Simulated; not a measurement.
# Ga2O3 (P1): band structure with LDA

Aim: the band structure of Ga2O3 with LDA.

Program: an electronic-structure code. These are calculated values, not measurements. Logs are shortened: lines on timing, memory, paths and dates and some standing lists are left out, and cuts for length are marked.

### Step 1. The crystal as given

The typed cell holds 10 atoms: a = 5.282 Å, b = 5.069 Å, c = 5.559 Å, α = 62.66°, β = 59.82°, γ = 57.09°.

### Step 2. Band structure, LDA

Input file input.yaml:

```yaml
crystal:
  lattice:
    - [2.58793443, 1.46547069, 4.365175]
    - [-2.35918559, 1.54185987, 4.21336773]
    - [0.1805294, -3.3803639, 4.40909768]
  atoms:
    - { symbol: Ga, position: [0.32497161, 0.37031145, 0.35198282] }
    - { symbol: Ga, position: [0.14725398, 0.14440322, 0.1397379] }
    - { symbol: Ga, position: [0.64084405, 0.65813649, 0.6333663] }
    - { symbol: Ga, position: [0.84656126, 0.8593385, 0.85637709] }
    - { symbol: O, position: [0.55723111, 0.95958374, 0.24781688] }
    - { symbol: O, position: [0.24925324, 0.55421211, 0.94762607] }
    - { symbol: O, position: [0.95847097, 0.24754537, 0.54997002] }
    - { symbol: O, position: [0.44956687, 0.04089686, 0.75390591] }
    - { symbol: O, position: [0.74628567, 0.43622555, 0.08054474] }
    - { symbol: O, position: [0.07956124, 0.72934671, 0.43867228] }
hamiltonian:
  xc: lda
  pseudopotentials: { kind: paw }
kpoints:
  mp_grid: { grid: [7, 7, 6] }
  band_path:
    path:
      - [[0.0, 0.0, -0.5], [0.0, 0.0, 0.0], [0.5, 0.5, 0.5]]
      - [[0.5, 0.5, 0.0], [0.0, 0.0, 0.0], [0.0, -0.5, 0.0]]
      - [[0.0, -0.5, -0.5], [0.0, 0.0, 0.0], [0.5, 0.0, 0.5]]
      - [[0.5, 0.0, 0.0], [0.0, 0.0, 0.0]]
    npoints: 10
scf:
  occupations: { method: fermi_dirac, width: 0.05 }
  n_extra_bands: 25
output:
  forces: true
  stress: true
  eigenvalues: true
  fatbands: true
```

Potentials or basis: built-in PAW.

Launch:

```console
dft run input.yaml --threads 4 --pin off --max-ram 11264MiB --backend cpu --events-out ev --progress --plain --runs-dir out
```

Log:

```text
Warning: RAYON_NUM_THREADS=4 ignored (pool sized by the plan → 4); use --threads N
scf.n_extra_bands = 25 over 44 filled bands (N_el = 88.0): the run solves 69 bands
Engine: dft, aarch64-unknown-linux-gnu
Pseudopotentials: kind: paw
Pseudopotential: Ga, paw, valence charge 13, recommended cutoff 420 eV (normal), Ga.paw
Pseudopotential: O, paw, valence charge 6, recommended cutoff 420 eV (normal), O.paw
Functional definition: SPW92
  exchange = slater_x
  correlation = pw_c
Crystal: 10 atoms, lattice volume = 104.408 Å³
Basis set: ecut = 420 eV, 2045 PW (Γ)
Bands: 69, of which v1, the nominal top of the filled ones, is band 44 counted from 1 (43 counted from 0)
Symmetry: 1 space group operations
Space group: P1 (ITA 1), of the structure as read, at distance tolerance 4.7e-5 Å
k-points: 148 of 294 (time reversal used)
Non-local potential: Ga, projectors of the file, l = 0: 2, l = 1: 2, l = 2: 3, l = 3: 1
Non-local potential: O, projectors of the file, l = 0: 2, l = 1: 2, l = 2: 1
PAW form: soft (Blöchl's): semilocal exchange-correlation on the pseudo side does not see the compensation charge
PAW frozen core: Ga, regenerated for the run's functional, and the local potential with it (the file was generated under x = pbe(κ = 0.804, μ = 0.2195149727645171), c = pbe(β = 0.06672455060314922))
PAW frozen core: O, regenerated for the run's functional, and the local potential with it (the file was generated under x = pbe(κ = 0.804, μ = 0.2195149727645171), c = pbe(β = 0.06672455060314922))
PAW one-centre angular grid: Ga, 590 points (default); XC on 64 Gauss nodes
PAW one-centre angular grid: O, 110 points (default); XC on 64 Gauss nodes
Initial density: superposition of atomic densities (neutral atoms: chi_scale 0, normalization atom), corrected by the library's trained network
Initial wavefunctions: pseudopotential atomic-orbital guess
Functional: x = slater, c = lda
SCF iter   1: F=—  HF=-18161.539812 eV  |F-HF|=—  |Δ(HF+E_count)|=         —  Δρ=1.97e-2  dr2=3.37e-1  ethr=1.77e-3  ⟨swp⟩=5.3  Hψ=38853  notcnv=0  defer=632
preconditioner: auto → Resta (q_TF=auto, 2.652 Å⁻¹)  ε∞=3.6  [insulator: Δε(μ)=1.193 eV  Ē_g=21.309 eV  σ=0.050 eV  W_gap=1.00  n_scr=30 (ndim 8)  ℏωp=34.1 eV  f_vac=0.013  D(μ)=0.00/eV (n_scr^D=0)  ε∞_Penn≈3.6]
SCF iter   2: F=—  HF=-18161.446819 eV  |F-HF|=—  |Δ(HF+E_count)|=   9.30e-2  Δρ=4.58e-3  dr2=6.74e-3  ethr=3.83e-4  ⟨swp⟩=2.0  Hψ=13888  notcnv=0  defer=2874
SCF iter   3: F=—  HF=-18161.444863 eV  |F-HF|=—  |Δ(HF+E_count)|=   1.96e-3  Δρ=2.02e-3  dr2=2.10e-3  ethr=7.66e-6  ⟨swp⟩=3.0  Hψ=13839  notcnv=0  defer=2874
SCF iter   4: F=—  HF=-18161.444634 eV  |F-HF|=—  |Δ(HF+E_count)|=   2.28e-4  Δρ=1.34e-3  dr2=1.00e-3  ethr=2.39e-6  ⟨swp⟩=2.0  Hψ=12959  notcnv=0  defer=2874
SCF iter   5: F=—  HF=-18161.444182 eV  |F-HF|=—  |Δ(HF+E_count)|=   4.52e-4  Δρ=2.75e-4  dr2=4.49e-5  ethr=1.14e-6  ⟨swp⟩=2.0  Hψ=12898  notcnv=0  defer=2874
SCF iter   6: F=—  HF=-18161.444163 eV  |F-HF|=—  |Δ(HF+E_count)|=   1.94e-5  Δρ=7.51e-5  dr2=4.99e-6  ethr=5.10e-8  ⟨swp⟩=2.0  Hψ=10517  notcnv=0  defer=2874
SCF iter   7: F=—  HF=-18161.444163 eV  |F-HF|=—  |Δ(HF+E_count)|=   7.07e-8  Δρ=1.47e-5  dr2=1.97e-7  ethr=5.67e-9  ⟨swp⟩=2.0  Hψ=11006  notcnv=0  defer=2874
SCF iter   8: F=-18161.444163 eV  HF=-18161.444163 eV  |F-HF|=2.76e-8  |Δ(HF+E_count)|=  1.31e-10  Δρ=6.76e-6  dr2=4.19e-8  ethr=1.14e-10  ⟨swp⟩=10.1  Hψ=51542  notcnv=0
SCF 1 converged in 8 iterations: F = -18161.444163 eV  dr2 = 4.19e-8
NSCF: frozen V_eff on 74 k-points
SCF converged after 8 iterations
Free energy (F): -18161.444163 eV
Harris-Foulkes:  -18161.444163 eV  (|F-HF|=2.76e-8)
Internal energy: -18161.444163 eV  (E = F + TS)
E sigma→0 (E₀):  -18161.444163 eV
Entropy (-TS):   -0.000000 eV (-0.000 meV/atom)
Fermi energy:    8.851953 eV
--- Per-component energies (eV) ---
  E_band       = -123.552710
  E_kinetic    = 1504.694137
  E_local      = -8882.401190  (includes V_loc(G=0)·N_el)
  E_nonlocal   = 2037.315909
  E_hartree    = 3969.617795
  E_xc         = -700.954200
  E_vxc        = -783.339982  (∫ρ·V_xc dr)
  E_paw        = -8570.334687  (= ΣΔE_a)
  E_vpaw       = -1939.075897  (= ΣTr[D̂ρ^β])
  E_aug_tail   = 0.014352  (compensation charges beyond the density's cutoff)
  E_ewald      = -7526.891728
  E_core_change = 7.495449  (= ΣΔE_core)
  E_smearing   = -0.000000  (= −TS)
  E_closure    = 0.000000  (closes the sum)
  Σ components = -18161.444163   (vs F -18161.444163, Δ=0.00e0)
--- Forces (eV/Å), atoms counted from 1 ---
  atom   1  Ga     4.26130358     1.41676975    -0.51339554
  atom   2  Ga    -0.17878822    -0.36759982    -0.70133573
  atom   3  Ga    -0.16127586    -0.52075404    -0.88447841
  atom   4  Ga     0.58477751    -0.18251884     0.50519231
  atom   5  O     -0.18477091    -0.13398614    -0.45710626
  atom   6  O     -0.39083204     0.37580675    -0.35417743
  atom   7  O     -0.66778443    -0.84478238    -0.48413164
  atom   8  O      0.49232722    -0.15542539     0.68525197
  atom   9  O      0.21582273     0.73770244     0.05232979
  atom  10  O     -3.97082286    -0.32521841     2.15188904
  max |Σ_I F_I| component: 4.33e-5 eV/Å
--- Stress (GPa, compression-positive) ---
       -8.027981       2.849424      -8.421914
        2.849425     -33.573599       2.949403
       -8.421914       2.949403       1.028182
  P = ⅓ Tr σ = -13.5245 GPa (-135.245 kbar)
--- Band table (eV; the first three rows and the last of 148) ---
  k-point 0: bands = ["-10.7738", "-9.3544", "-9.0327", "-8.9198", "-8.5671", "-8.1005", "-5.3660", "-5.3251", "-5.3066", "-5.2537", "-5.2177", "-5.1972", "-5.1851", "-5.1484", "-5.1233", "-5.0761", "-5.0359", "-4.9969", "-4.9935", "-4.8400", "-4.8262", "-4.7910", "-4.7486", "-4.6138", "-4.2438", "-3.8755", "1.0346", "1.1790", "2.5668", "2.9270", "3.6471", "3.8098", "4.1717", "4.4940", "4.6810", "6.5664", "6.7673", "6.8893", "7.0075", "7.0713", "7.2710", "7.5390", "7.6493", "8.0483", "9.4736", "13.1809", "13.7136", "15.0425", "15.8824", "16.5063", "17.1693", "17.6340", "18.2370", "18.8074", "19.2014", "19.6962", "20.1460", "20.5212", "20.5810", "22.3030", "22.6226", "23.4305", "23.4979", "25.5579", "25.6785", "26.0880", "26.3306", "26.5979", "26.7559"]
  k-point 1: bands = ["-10.6962", "-9.3990", "-9.0855", "-8.9305", "-8.5643", "-8.1123", "-5.3611", "-5.3176", "-5.3006", "-5.2494", "-5.2148", "-5.1965", "-5.1777", "-5.1469", "-5.1317", "-5.0755", "-5.0324", "-4.9887", "-4.9638", "-4.8455", "-4.8271", "-4.7858", "-4.7433", "-4.6517", "-4.2875", "-3.9279", "1.1578", "1.3122", "2.5082", "2.9492", "3.3656", "4.1089", "4.5487", "4.6829", "5.0383", "5.8490", "6.2943", "6.5845", "6.9490", "7.0787", "7.1649", "7.5226", "7.6744", "8.0212", "10.2617", "13.3194", "13.6967", "14.8125", "15.6174", "16.2218", "17.4048", "17.8060", "18.2755", "18.7531", "19.3567", "19.6427", "20.1128", "20.4256", "20.6360", "22.2126", "22.5026", "23.1976", "23.6727", "24.3900", "25.2744", "25.7300", "26.4601", "26.7904", "26.9963"]
  k-point 2: bands = ["-10.4965", "-9.5718", "-9.1489", "-8.9540", "-8.5605", "-8.1350", "-5.3604", "-5.2929", "-5.2827", "-5.2464", "-5.2192", "-5.1866", "-5.1671", "-5.1416", "-5.1325", "-5.0783", "-5.0262", "-4.9757", "-4.9179", "-4.8649", "-4.8232", "-4.7873", "-4.7457", "-4.6630", "-4.3895", "-4.0393", "1.4196", "1.7211", "2.1076", "3.1138", "3.5895", "4.4342", "4.6955", "5.1327", "5.3879", "5.5342", "5.7272", "6.0629", "6.5573", "6.7597", "6.9118", "7.3872", "7.6813", "8.0126", "11.6449", "13.0825", "13.6401", "14.4574", "15.4871", "16.1329", "17.1932", "17.8580", "18.4407", "18.6473", "19.1930", "19.9265", "20.2843", "20.5019", "20.8177", "21.7522", "22.5566", "22.9183", "23.2637", "23.8803", "24.4278", "24.8346", "26.4154", "26.8706", "27.7401"]
  k-point 147: bands = ["-10.1636", "-9.5962", "-9.2042", "-8.9686", "-8.7407", "-8.2792", "-5.3707", "-5.3042", "-5.2649", "-5.2426", "-5.2358", "-5.1867", "-5.1680", "-5.1618", "-5.1455", "-5.1072", "-5.0750", "-4.9858", "-4.9581", "-4.8590", "-4.8248", "-4.7853", "-4.7005", "-4.6559", "-4.4086", "-4.0088", "1.2179", "1.7199", "2.0765", "3.0221", "3.9924", "4.0888", "4.6588", "5.3870", "5.6909", "5.8050", "6.0356", "6.3307", "6.6594", "6.7558", "6.9952", "7.2072", "7.4608", "7.8625", "12.5945", "13.2331", "13.3702", "14.3472", "15.3951", "16.3413", "17.1219", "17.3642", "17.8935", "18.2500", "18.8128", "19.4609", "20.1756", "20.6015", "21.1017", "21.3999", "21.8224", "22.4116", "23.0753", "23.9004", "24.0536", "25.1471", "25.9058", "26.1292", "27.2691"]
```

It took 56 s on 4 threads of Arm Neoverse V1, shared host; peak memory 1 GiB.

What came out:

- Free energy: -18161.4442 eV
- Pressure: -13.5 GPa
- Largest force: 4.528 eV/Å
- Band gap on the k mesh: 1.37 eV, indirect (least direct gap 1.43 eV)
- Band gap along the path: 1.40 eV, indirect (least direct gap 1.43 eV)

Forces in eV/Å, atoms in the order of the input:
```
Ga   4.261  1.417 -0.513
Ga  -0.179 -0.368 -0.701
Ga  -0.161 -0.521 -0.884
Ga   0.585 -0.183  0.505
O   -0.185 -0.134 -0.457
O   -0.391  0.376 -0.354
O   -0.668 -0.845 -0.484
O    0.492 -0.155  0.685
O    0.216  0.738  0.052
O   -3.971 -0.325  2.152
```

Levels at the corners of the path, in eV from the valence-band top:
```
point  band 40  band 41  band 42  band 43  band 44  band 45  band 46  band 47  band 48  band 49
    X    -1.60    -1.26    -0.94    -0.40    -0.06     4.67     4.89     4.96     5.98     7.92
    Γ    -1.00    -0.80    -0.54    -0.43    -0.03     1.40     5.11     5.64     6.97     7.81
    Y    -1.49    -1.01    -0.85    -0.76    -0.56     4.18     4.61     5.94     6.94     7.64
    L    -1.39    -1.17    -0.95    -0.65    -0.27     4.64     5.08     5.57     6.54     6.63
    Γ    -1.00    -0.80    -0.54    -0.43    -0.03     1.40     5.11     5.64     6.97     7.81
    Z    -1.36    -1.22    -0.87    -0.61    -0.26     4.66     4.97     5.06     6.02     7.53
    N    -1.27    -1.04    -0.69    -0.59    -0.22     4.92     5.22     5.78     6.68     7.12
    Γ    -1.00    -0.80    -0.54    -0.43    -0.03     1.40     5.11     5.64     6.97     7.81
    M    -1.38    -1.02    -0.79    -0.46    -0.24     4.78     5.10     5.95     6.75     7.24
    R    -1.29    -1.10    -0.95    -0.61    -0.11     4.61     4.84     5.17     6.04     7.61
    Γ    -1.00    -0.80    -0.54    -0.43    -0.03     1.40     5.11     5.64     6.97     7.81
```

Caveat: the pressure holds a Pulay correction of +1.0 GPa for the finite cutoff; the PAW data sets come from PBE, with cores solved anew for the run's functional, which leaves a small shift of forces and pressure; forces of over 1 eV/Å show positions far from the minimum, so gaps and moduli don't describe the material at rest. A hybrid or GW would open this gap; LDA tends to underestimate it.
